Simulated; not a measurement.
# YOF: how the free axis answers a strain

YOF, P4/nmm, a = 3.811 Å, c = 5.421 Å. The structure is a Materials Project entry; whether it is the stable form wasn't checked. The program: PBEsol, PAW, 420 eV, Γ-centred 6×6×4 mesh on 6 atoms, Gaussian smearing 0.02 eV; no spin polarisation. Series: uniaxial strain along c, with a, b and atoms relaxed; x is the strain in per cent. y is the change of a in per cent of 3.811 Å.

```
x (%) y (%)
 -3.0      ?
 -2.0   0.39
 -1.0   0.19
  0.0   0.00
  1.0  -0.19
  2.0  -0.36
  3.0  -0.52
```

Fit y = c1 x + c2 x² to the other rows, say what c1 measures, and predict the missing y.

Least squares on the rows shown. y = −0.1871 x + 0.004286 x². So −c1 = 0.187 is Poisson's ratio for this pair of axes. At x = -3.0 the fit asked for gives 0.60 %. The run gave 0.58 %, so the fit is 0.02 % too high, a small miss on the scale of the series.

Cost: 14 of the runs behind this (inputs of 6 atoms) took 4 to 15 s of wall time each (median 4.9 s), on one thread of AMD EPYC 9R45 (Zen 5) or Intel Xeon at 2.7 GHz. The hosts were shared, so the times are rough. The program was a development build.
